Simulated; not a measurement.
BaGaSnH: reading a single point

```xyz
4
Lattice="4.6663 0.0000 0.0000 -2.3332 4.0412 0.0000 0.0000 0.0000 5.5143" Properties=species:S:1:pos:R:3 pbc="T T T"
Ga    2.3334    1.3469    3.2407
H     2.3334    1.3469    5.0136
Sn   -0.0002    2.6942    2.5332
Ba    0.0000    0.0000    0.0000
```

Single point with r2SCAN, no spin polarisation. Cutoff 500 eV, PAW datasets, 6×6×5 Γ-centred k mesh, gaussian filling (width 0.0918 eV).

**Question.** What does the stress say?

**Answer.** The pressure is -2.7 GPa (compression positive), so with the atoms held at these fractions the cell would first shrink.

**Question.** Give the Bader charges.

**Answer.** Bader charges in e: Ba +1.35, Ga +0.00, Sn -0.77, H -0.58. In the mean Ba gives up most and Sn takes most.

**Question.** What is the formation energy?

**Answer.** -0.60 eV an atom against the elements' usual phases (free molecules for gases, crystals otherwise, with no correction for O₂ or N₂), so it is bound against them; other compounds may still compete. Relaxing would lower it.

**Question.** What is the band gap?

**Answer.** The gap is 0.19 eV, direct at the points sampled. A semilocal functional usually gives too small a gap.

**Question.** Where is the largest force?

**Answer.** The largest is on H2: 0.23 eV/Å, components (0.00, 0.00, -0.23). It makes 0° with the line to a nearest neighbour, Ga1 at 1.77 Å, pointing towards it.

**Question.** Describe some of the short contacts.

**Answer.** Ga–H at 1.77 Å: least valence density 0.51 e/Å³ and ELF 0.45 there. Ba–H at 2.74 Å: least valence density 0.12 e/Å³ and ELF 0.10 there, a closed-shell (ionic or weak) contact. Sn–Ga at 2.79 Å: least valence density 0.31 e/Å³ and ELF 0.65 there. These are pseudo-fields; inside the PAW spheres they differ from the all-electron ones.

Origin: a database entry at a rescaled volume. Caveats: no spin-orbit coupling, which can shift this gap by tenths of an eV; the mesh misses a band edge that the path finds.

Cost: the run behind this (4 atoms in its input) needed 60 s of wall time on one thread (processor not recorded). The command was `dft run input.yaml --threads 1 --pin off --max-ram 2560MiB --backend cpu --events-out ev --progress --plain --runs-dir out`. The program was a development build.
